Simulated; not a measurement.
Calculated with an electronic-structure code: BaAu2, single run

Input:

```yaml
crystal:
  lattice:
    - [4.76571852, 0.0, 0.0]
    - [-2.38285926, 4.12723724, 0.0]
    - [0.0, 0.0, 4.08617706]
  atoms:
    - { symbol: Ba, position: [0.0, 0.0, 0.0] }
    - { symbol: Au, position: [0.3333, 0.6667, 0.5] }
    - { symbol: Au, position: [0.6666, 0.3333, 0.5] }
  symmetry: { tolerance: 0.0003 }
kpoints:
  mp_grid: { grid: [4, 4, 5], shift: [0, 0, 0] }
magnetization:
  spin_polarized: false
scf:
  occupations: { method: fermi_dirac }
  algorithm: direct_min
  n_extra_bands: 4
hamiltonian:
  pseudopotentials: { kind: paw }
  xc: r2scan
basis:
  ecutwfc: 500
output:
  forces: true
  stress: true
  eigenvalues: true
```

Launch command:

```bash
dft run input.yaml --threads 1 --pin off --max-ram 2560MiB --backend cpu --events-out ev --progress --plain --runs-dir out
```

Origin of the cell: a database entry, scaled a little.

The smearing width isn't typed, so it takes its default of 0.1 eV.

Output (shortened):

```
SCF iter   1: F=—  HF=-32293.816255 eV  Δρ=1.06e-2  dr2=1.38e-1  dr2_τ=3.35e-2
SCF iter   2: F=—  HF=-32293.876611 eV  Δρ=9.32e-3  dr2=8.25e-2  dr2_τ=8.98e-3  defer=4
SCF iter   3: F=—  HF=-32293.853660 eV  Δρ=6.19e-4  dr2=2.47e-4  dr2_τ=5.51e-5  defer=2
SCF iter   4: F=—  HF=-32293.853594 eV  Δρ=2.29e-5  dr2=3.82e-7  dr2_τ=5.31e-8  defer=2
SCF iter   5: F=-32293.853595 eV  HF=-32293.853595 eV  Δρ=6.46e-6  dr2=2.31e-8  dr2_τ=3.05e-9  defer=2
SCF 1 converged in 5 iterations: F = -32293.853595 eV  dr2 = 2.31e-8
SCF converged after 5 iterations
Stability not checked: this state was not tested for a lower state beside it, because a direct minimisation reached the state, and no test of it is asked (direct_minimisation; see scf.lower_state_search)
Free energy (F): -32293.853595 eV
Harris-Foulkes:  -32293.853595 eV  (|F-HF|=1.18e-8)
Internal energy: -32293.822110 eV  (E = F + TS)
E sigma→0 (E₀):  -32293.837853 eV
Entropy (-TS):   -0.031485 eV (-10.495 meV/atom)
Fermi energy:    13.411904 eV
--- Per-component energies (eV) ---
  E_band       = -734.324623
  E_kinetic    = 1385.000265
  E_local      = -5618.122070  (includes V_loc(G=0)·N_el)
  E_nonlocal   = 203.737719
  E_hartree    = 2398.693931
  E_xc         = -595.793508
  E_vxc        = -766.125568  (∫ρ·V_xc dr)
  E_paw        = -24713.487568  (= ΣΔE_a)
  E_vpaw       = -786.644423  (= ΣTr[D̂ρ^β])
  E_aug_tail   = 0.001510  (compensation charges beyond the density's cutoff)
  E_vtau       = 50.451439  (kinetic-family band-sum trace: ∫τ·v_τ [+ j·A + Jᵃ·Aᵃ] dr)
  E_ewald      = -5353.570158
  E_core_change = -0.282232  (= ΣΔE_core)
  E_smearing   = -0.031485  (= −TS)
  Σ components = -32293.853595   (vs F -32293.853595, Δ=0.00e0)
--- Forces (eV/Å), atoms counted from 1 ---
  atom   1  Ba     0.000000     0.000000     0.000000
  atom   2  Au    -0.000000    -0.000000     0.000000
  atom   3  Au     0.000000     0.000000     0.000000
  max |Σ_I F_I| component: 2.31e-18 eV/Å
--- Stress (GPa, compression-positive) ---
        3.908824       0.000000       0.000000
       -0.000000       3.908824       0.000000
        0.000000       0.000000       2.276149
  P = ⅓ Tr σ = 3.3646 GPa (33.646 kbar)
```

Caveats: no spin-orbit coupling, though heavy elements are present; the k mesh is coarse if the cell is a metal.

It ran for 6.2 s on 1 thread of Intel(R) Xeon(R) 6975P-C (Granite Rapids), on a shared host, peak memory 0.56 GiB, from the program's own first density.
